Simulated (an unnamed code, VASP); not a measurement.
This is a calculation of ZrH2 for the unnamed code.

Contents of input.yaml:

```yaml
crystal:
  lattice:
    - [0.0, 2.4409289647, 2.4409289647]
    - [2.4409289647, 0.0, 2.4409289647]
    - [2.4409289647, 2.4409289647, 0.0]
  atoms:
    - { symbol: Zr, position: [0.0, 0.0, 0.0] }
    - { symbol: H, position: [0.25, 0.25, 0.25] }
    - { symbol: H, position: [0.75, 0.75, 0.75] }
hamiltonian:
  xc: pbesol
  pseudopotentials: { kind: paw }
kpoints:
  mp_grid: { grid: [10, 10, 10] }
scf:
  occupations: { method: fermi_dirac, width: 0.05 }
output:
  forces: true
  stress: true
  eigenvalues: true
```

Potentials or basis: unnamed-code PAW.

Command:

```console
$ dft run input.yaml --threads 2 --pin off --max-ram 5632MiB --backend cpu --events-out ev --progress --plain --runs-dir out
```

Q: Translate it to VASP 6.6.1. Potentials there: VASP PAW PBE potentials, release 64 (Zr_sv, H).

A: As run (the cutoff follows the program's own potentials):

Contents of INCAR:

```
ALGO = Normal
EDIFF = 1E-6
ENCUT = 520
GGA = PS
ISIF = 2
ISMEAR = -1
LASPH = T
LCHARG = F
LREAL = F
LWAVE = F
NBANDS = 14
NELM = 60
PREC = Accurate
SIGMA = 0.05
```

File KPOINTS:

```
k-points
0
Gamma
  10 10 10
```

POSCAR

```
ZrH2
1.0
    0.0000000000      2.4409289647      2.4409289647
    2.4409289647      0.0000000000      2.4409289647
    2.4409289647      2.4409289647      0.0000000000
Zr H
1 2
Direct
    0.0000000000      0.0000000000      0.0000000000
    0.2500000000      0.2500000000      0.2500000000
    0.7500000000      0.7500000000      0.7500000000
```

Potentials or basis: VASP PAW PBE potentials, release 64 (Zr_sv, H).

Launch:

```bash
$ cat potpaw_PBE.64/Zr_sv/POTCAR potpaw_PBE.64/H/POTCAR > POTCAR
$ mpirun -np 1 vasp_std > vasp.out
```

Both were run:

|  | VASP | unnamed code | unnamed code less VASP |
| --- | --- | --- | --- |
| gap on the k mesh at the Fermi level (eV) | none | none | - |
| pressure (GPa) | -9.1 | -9.1 | -0.02 |

A gap of «none» marks a metal or a gap that the smearing closes.

Caveats: the PAW data sets were made with another functional, which shifts forces and pressure a little (VASP); the PAW data sets come from PBE, with cores solved anew for the run's functional, which leaves a small shift of forces and pressure (unnamed code).

Time and hardware:

|  | unnamed code | VASP |
| --- | --- | --- |
| wall time | 0.57 s | not given |
| run on | 2 threads | 1 core |
| processor | Arm Neoverse V2 | Intel Xeon 6975P-C (Granite Rapids) |
| launch command | `dft run input.yaml --threads 2 --pin off --max-ram 5632MiB --backend cpu --events-out ev --progress --plain --runs-dir out` | `mpirun -np 1 vasp_std > vasp.out` |

Each time is that of a single run on a shared host, so it is rough. A time includes anything else that the run computed. The unnamed code was a development build. These times show the scale of the cost.
